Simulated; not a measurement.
The calculation used an electronic-structure code, DFT PBE, scalar-relativistic, plane waves, PAW. All cells share a 420 eV cutoff and Γ-centred k meshes spaced at most about 0.3 Å⁻¹ (about 0.25 or finer for metals, 2π included). No spin polarisation.

All energies are static (0 K, no zero-point motion).

Problem. Order these relaxed structures of LaRu2 by energy, lowest first, with the energy over the lowest of them.
A.

```
CELL_PARAMETERS angstrom
4.18227 0.00000 0.00000
-2.09113 3.62195 0.00000
0.00000 0.00000 4.53148
ATOMIC_POSITIONS crystal
La 0.00000 0.00000 0.00000
Ru 0.33333 0.66667 0.50000
Ru 0.66667 0.33333 0.50000
```

B.

```
CELL_PARAMETERS angstrom
3.99759 0.00000 0.00000
0.00000 3.99759 0.00000
0.00000 0.00000 4.66774
ATOMIC_POSITIONS crystal
La 0.00000 0.00000 0.00000
Ru 0.50000 0.50000 0.25107
Ru 0.50000 0.50000 0.74893
```

Solution. A (0 meV/atom), B (736 meV/atom). Forms: A AlB2 type, P6/mmm; B P4/mmm. Counting all near atoms (those within 1.25 times the shortest distance at each site): A has La 12, Ru 3; B has La 8, Ru 2. Both come from invented guesses. The lowest form computed isn't among them: it has the cubic Laves (C15) type, space group Fd-3m (No. 227), 19.1 Å³/atom, is reached from a Materials Project cell and lies 118 meV/atom below the best shown. Even the lowest of the cells shown lies +0.03 eV/atom against the elements.

Cells relaxed within their symmetry can be saddle points. Some structure types and database cells were kept out of the candidates from the start, so a known form may be missing.
